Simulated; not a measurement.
A surface is cut from this relaxed crystal of Al3Pt2:

```xyz
5
Lattice="4.2418 0.0000 0.0000 -2.1209 3.6735 0.0000 0.0000 0.0000 5.2316" Properties=species:S:1:pos:R:3 pbc="T T T"
Al    0.0000    0.0000    0.0000
Al    0.0000    2.4490    3.3843
Al    2.1209    1.2245    1.8472
Pt    0.0000    2.4490    0.8731
Pt    2.1209    1.2245    4.3585
```

Miller indices refer to the conventional cell of P-3m1 (No. 164), a = 4.242 Å, b = 4.242 Å, c = 5.232 Å, α = 90.00°, β = 90.00°, γ = 120.00°.

Consider the (001) slab of 10 planes, 8.9 Å thick with 15 Å of vacuum as cut; outer planes Al (top) and Al (bottom), all atoms relaxed.

Level of theory: DFT PBE, scalar-relativistic, plane waves, PAW. Cutoff 420 eV; k points 9×9×1 on the computed 10-atom cell (Γ-centred); Gaussian smearing, width 0.10 eV; no spin polarisation. A dipole correction removes the field between periodic images along c.

The slab's inner planes relax by over 3 % too, so it holds no bulk-like region.

Problem. Give the surface energy (mean of both faces).

Solution. 1.42 J/m².

Problem. Estimate the work function.

Solution. 4.10 eV.

Problem. The top two planes lie 0.974 Å apart in the bulk. How does relaxation change this?

Solution. The spacing becomes 0.829 Å (-14.9 %).

With no bulk-like middle, the error of these values can't be bounded. Other terminations of this plane can be more stable.

Spin-orbit coupling is left out, which matters for the bands of heavy elements. Al3Pt2 comes from a database of computed cells and wasn't matched to a measured crystal.

Worked out: the slab's 10 atoms lie 2.762 eV above the same atoms in the bulk. Shared over two faces of 15.58 Å² this is 88.6 meV/Å², and 1 eV/Å² is 16.02 J/m², which gives 1.42 J/m². The cut crosses 2 bonds a cell (neighbours within 10 % of the shortest distances), so each costs 1.38 eV on this count.

Wall times, where recorded: PBE single point (2 runs, 5 to 10 atoms), 3 to 15 s each; PBE cell relaxation (5 atoms), 35 s; PBE relaxation (10 atoms), 52 s. They ran on 2 threads of Arm Neoverse V2. Launch command: `dft run input.yaml --threads 2 --pin off --max-ram 5632MiB --backend cpu --events-out ev --progress --plain --runs-dir out`. The times give a sense of scale, and aren't a controlled comparison. The hosts were shared, so the times are rough. The program was a development build.
